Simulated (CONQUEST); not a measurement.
Here is a CONQUEST 1.3 calculation.

The input Conquest_input:

```
IO.Title TiSe2
IO.Coordinates coords.dat
IO.FractionalAtomicCoords T
IO.Iprint 2
IO.Iprint_init 1
General.NumberOfSpecies 2
General.PseudopotentialType hamann
AtomMove.TypeOfRun static
AtomMove.FullStress T
Grid.GridCutoff 150
DM.SolutionMethod diagon
Diag.MPMesh T
Diag.GammaCentred T
Diag.MPMeshX 6
Diag.MPMeshY 4
Diag.MPMeshZ 4
Diag.kT 0.00183747
minE.SCTolerance 1e-6
SC.MaxIters 100
IO.AtomChargeOutput T
%block ChemicalSpeciesLabel
1 78.960 Se
2 47.880 Ti
%endblock
```

The input coords.dat:

```
    6.6820715767     0.0000000000     0.0000000000
    0.0000000000    11.3459156523     0.0000000000
    0.0000000000     0.0000000000    11.5736874714
6
  0.0000000000   0.7448000000   0.3333333330 1 T T T
  0.5000000000   0.7448000000   0.8333333330 1 T T T
  0.0000000000   0.2552000000   0.6666666670 1 T T T
  0.5000000000   0.2552000000   0.1666666670 1 T T T
  0.0000000000   0.0000000000   0.0000000000 2 T T T
  0.5000000000   0.0000000000   0.5000000000 2 T T T
```

Potentials or basis: PseudoDojo NC PBE, SZP, grid cutoff 150 Ha.

Run with:

```bash
$ Conquest
```

(1) Estimate the pressure.

(2) What does it give for the Mulliken charges?

(3) Predict the largest force.

(4) What does it give for the band gap on the k mesh?

Results:

(1) 2.8 GPa.

(2) Se -0.31; Ti +0.61 e.

(3) 0.374 eV/Å.

(4) none (metal or under the smearing width).

Caveat: the atomic basis is small; this functional lacks dispersion, which binds the layers, so the pressure and a relaxed spacing across them are unreliable; the basis of atomic orbitals isn't converged, which shifts pressures, moduli and gaps.

Cost: the PBE single point behind this took 47 s of wall time on one thread of Intel Xeon 6975P-C (Granite Rapids). The host was shared with other jobs.
